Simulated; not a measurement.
# TaRu: a sublattice displacement scan

This session takes TaRu and sets out to map the energy as every Ru atom is pushed off its site.

Program: an electronic-structure code. Level of theory: DFT PBEsol, scalar-relativistic, plane waves, PAW. These are calculated values, not measurements.

## 1. The structure to begin with

Symmetry: P4/mmm, No. 123, tetragonal system. The conventional cell has a = 3.053 Å, b = 3.053 Å, c = 3.389 Å, α = 90.00°, β = 90.00°, γ = 90.00°. Ta (site symmetry 4/mmm) is surrounded by 8 Ru at 2.74 Å and 4 Ta at 3.05 Å. Ru (site symmetry 4/mmm) is surrounded by 8 Ta at 2.74 Å and 4 Ru at 3.05 Å.

Structure file:

```xyz
2
Lattice="3.0530 0.0000 0.0000 0.0000 3.0530 0.0000 0.0000 0.0000 3.3890" Properties=species:S:1:pos:R:3 pbc="T T T"
Ta    1.5265    1.5265    1.6945
Ru    0.0000    0.0000    0.0000
```

The cell is taken as given, not relaxed at this level.

## 2. Zero of energy

The reference gives a free energy of -15623.5876 eV, pressure -5.16 GPa, largest force 0.000 eV/Å and gap on the mesh none (metal). It was computed beforehand with the settings of the runs below.

## 3. Setting up a sublattice displacement scan

Every Ru atom is moved by x along the Cartesian unit vector (-0.556, -0.556, -0.617); the cell and all other atoms stay fixed. Forces below are components along that vector, summed over the moved atoms.

## 4. Point x = -0.500 Å

File input.yaml:

```yaml
crystal:
  lattice:
    - [3.053, 0.0, 0.0]
    - [0.0, 3.053, 0.0]
    - [0.0, 0.0, 3.389]
  atoms:
    - { symbol: Ta, position: [0.5, 0.5, 0.5] }
    - { symbol: Ru, position: [0.0910945721, 0.0910945721, 0.0910945721] }
basis:
  ecutwfc: 420
kpoints:
  mp_grid: { grid: [16, 16, 14] }
hamiltonian:
  xc: pbesol
scf:
  occupations: { method: gaussian, width: 0.15 }
output:
  forces: true
  stress: true
  eigenvalues: true
```

Run with:

```
> dft run input.yaml --threads 1 --pin off --max-ram 2560MiB --backend cpu --events-out ev --progress --plain --runs-dir out
```

## 5. At x = 0.375 Å

input.yaml, as its differences from that of step 4:

```diff
@@ -7,3 +7,3 @@
     - { symbol: Ta, position: [0.5, 0.5, 0.5] }
-    - { symbol: Ru, position: [0.0910945721, 0.0910945721, 0.0910945721] }
+    - { symbol: Ru, position: [-0.0683209291, -0.0683209291, -0.0683209291] }
 basis:
```

## 6. At x = -0.250 Å

input.yaml, as its differences from that of step 5:

```diff
@@ -7,3 +7,3 @@
     - { symbol: Ta, position: [0.5, 0.5, 0.5] }
-    - { symbol: Ru, position: [-0.0683209291, -0.0683209291, -0.0683209291] }
+    - { symbol: Ru, position: [0.0455472861, 0.0455472861, 0.0455472861] }
 basis:
```

## 7. x = 0.125 Å

input.yaml, as its differences from that of step 6:

```diff
@@ -7,3 +7,3 @@
     - { symbol: Ta, position: [0.5, 0.5, 0.5] }
-    - { symbol: Ru, position: [0.0455472861, 0.0455472861, 0.0455472861] }
+    - { symbol: Ru, position: [-0.022773643, -0.022773643, -0.022773643] }
 basis:
```

## 8. x = 0.438 Å

input.yaml, as its differences from that of step 7:

```diff
@@ -7,3 +7,3 @@
     - { symbol: Ta, position: [0.5, 0.5, 0.5] }
-    - { symbol: Ru, position: [-0.022773643, -0.022773643, -0.022773643] }
+    - { symbol: Ru, position: [-0.0797077506, -0.0797077506, -0.0797077506] }
 basis:
```

## 9. x = 0.312 Å

input.yaml, as its differences from that of step 8:

```diff
@@ -7,3 +7,3 @@
     - { symbol: Ta, position: [0.5, 0.5, 0.5] }
-    - { symbol: Ru, position: [-0.0797077506, -0.0797077506, -0.0797077506] }
+    - { symbol: Ru, position: [-0.0569341076, -0.0569341076, -0.0569341076] }
 basis:
```

## 10. Point x = 0.188 Å

input.yaml, as its differences from that of step 9:

```diff
@@ -7,3 +7,3 @@
     - { symbol: Ta, position: [0.5, 0.5, 0.5] }
-    - { symbol: Ru, position: [-0.0569341076, -0.0569341076, -0.0569341076] }
+    - { symbol: Ru, position: [-0.0341604645, -0.0341604645, -0.0341604645] }
 basis:
@@ -20 +20,5 @@
   eigenvalues: true
+  write_density: true
+  write_potential: true
+  elf: true
+  volumetric_format: npy
```

## 11. x = 0.062 Å

File input.yaml:

```yaml
crystal:
  lattice:
    - [3.053, 0.0, 0.0]
    - [0.0, 3.053, 0.0]
    - [0.0, 0.0, 3.389]
  atoms:
    - { symbol: Ta, position: [0.5, 0.5, 0.5] }
    - { symbol: Ru, position: [-0.0113868215, -0.0113868215, -0.0113868215] }
basis:
  ecutwfc: 420
kpoints:
  mp_grid: { grid: [16, 16, 14] }
hamiltonian:
  xc: pbesol
scf:
  occupations: { method: gaussian, width: 0.15 }
output:
  forces: true
  stress: true
  eigenvalues: true
```

(Steps that only read results are left out.)

Q: Predict the outcome of this session.

As calculated:

| quantity | value |
| --- | --- |
| force constant along x, from the points at -0.250, 0 and 0.062 Å | 5.04 eV/Å² |

What this shows: The restoring force grows by 5.04 eV/Å per Å near the site. The step of 0.25 Å is wide, so anharmonic terms mix in. The undisturbed cell stays the lowest of the sampled points. The runs treat Ta without spin-orbit coupling.

Timing: 9 of the runs behind this (PBEsol single point; inputs of 2 atoms) needed 11 to 53 s of wall time each (median 38 s), on one thread of Arm Neoverse V2. The hosts were shared, and the program was a development build.
